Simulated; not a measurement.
## Deforming LaBi

```
La Bi
1.0
     0.00000    3.28250    3.28250
     3.28250    0.00000    3.28250
     3.28250    3.28250    0.00000
La Bi
1 1
Direct
  0.00000 0.00000 0.00000
  0.50000 0.50000 0.50000
```

Atom numbers follow the list: La1, Bi2.

The cell is COD entry 9008657, as deposited and not checked against the literature; nothing was relaxed. It differs from other determinations.

Spin–orbit coupling is left out, though it moves levels of the heavy atoms by tenths of an eV or more.

Method: DFT, PBE, all-electron LAPW, scalar-relativistic.

The runs use a Γ-centred 10×10×10 k mesh, Fermi–Dirac smearing of 0.03 eV, basis error target 0.25 meV/atom, no spin polarisation.

The unchanged cell is at 2.28 GPa.

In a metal, stresses and small energies carry noise from the k mesh.

x, y and z are the Cartesian axes of the cell as listed; fractional coordinates follow a strain, and an engineering shear is twice the off-diagonal strain component.

(1) With this change (z strained by -2 % at fixed volume), what becomes of the energy and stress?

With z strained by -4 % at fixed volume: energy change +37 meV/atom; stress change (xx, yy, zz, yz, xz, xy) -2.29, -2.29, 6.31, 0.00, 0.00, 0.00 GPa, compression positive.

(2) With this change (atom 1 (La) moved by (0.0800, 0.0000, 0.0000) Å), what becomes of the energy and stress and forces?

(3) What force constant does this one finite step give for La1 along its displacement (all its periodic images move with it)?

Answers

(1) Energy change +9 meV/atom; stress change (xx, yy, zz, yz, xz, xy) -1.19, -1.19, 2.79, 0.00, 0.00, 0.00 GPa, compression positive.

(2) Energy change +6 meV/atom; stress change (xx, yy, zz, yz, xz, xy) 0.35, -0.04, -0.04, 0.00, 0.00, 0.00 GPa, compression positive; change of the force on La1 (-0.311, 0.000, 0.000) eV/Å.

(3) k = −ΔF·u/|u|² = 3.88 eV/Å², so the force pulls the atom back.

Cost: 4 timed runs behind this (inputs of 2 atoms) took 28 to 80 s of wall time each, on one thread of Arm Neoverse V2 (where recorded). Launch command of the longest: `dft run input.yaml --threads 1 --pin off --max-ram 2048MiB --backend cpu --events-out ev --progress --plain --runs-dir out`. Some hosts were shared with other jobs. The program was a development build.
